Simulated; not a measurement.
**How settings move the results for BeCo**

```
Be Co
1.0
     2.60600    0.00000    0.00000
     0.00000    2.60600    0.00000
     0.00000    0.00000    2.60600
Be Co
1 1
Direct
  0.00000 0.00000 0.00000
  0.50000 0.50000 0.50000
```

Atoms are numbered in the order listed.

The geometry is COD entry 9008806, unchecked; take it as a test cell.

The magnetic state is the one reached from the start moments; no search over orders was made, so it needn't be the ground state.

Theory: DFT, PBE, all-electron LAPW, scalar-relativistic.

Sampling and basis: a Γ-centred 14×14×14 k mesh, Fermi–Dirac smearing of 0.05 eV, basis error target 0.5 meV/atom, spin-polarised from start moments Co2 2 μB. One setting is then changed at a time.

```tsv
basis error target (meV/atom)	free energy less the base's (meV/atom)	P (GPa)	moment (μB)	cutoff chosen (eV)
0.5 (base)	0.0	-3.00	0.381	298
3	0.3	-3.00	0.381	244
10	?	-2.98	0.381	209
30	?	-2.94	0.381	179
0.1	-0.1	-3.01	0.381	351
```

Q: Fill in "free energy less the base's (meV/atom)" for the row "10".

A: 1.2.

Q: What belongs in the row "30", column "free energy less the base's (meV/atom)"?

A: 3.5.

Cost: 5 timed runs behind this (inputs of 2 atoms) needed 16 to 48 s of wall time each (median 26 s), on one thread (processor not recorded). The program was a development build.
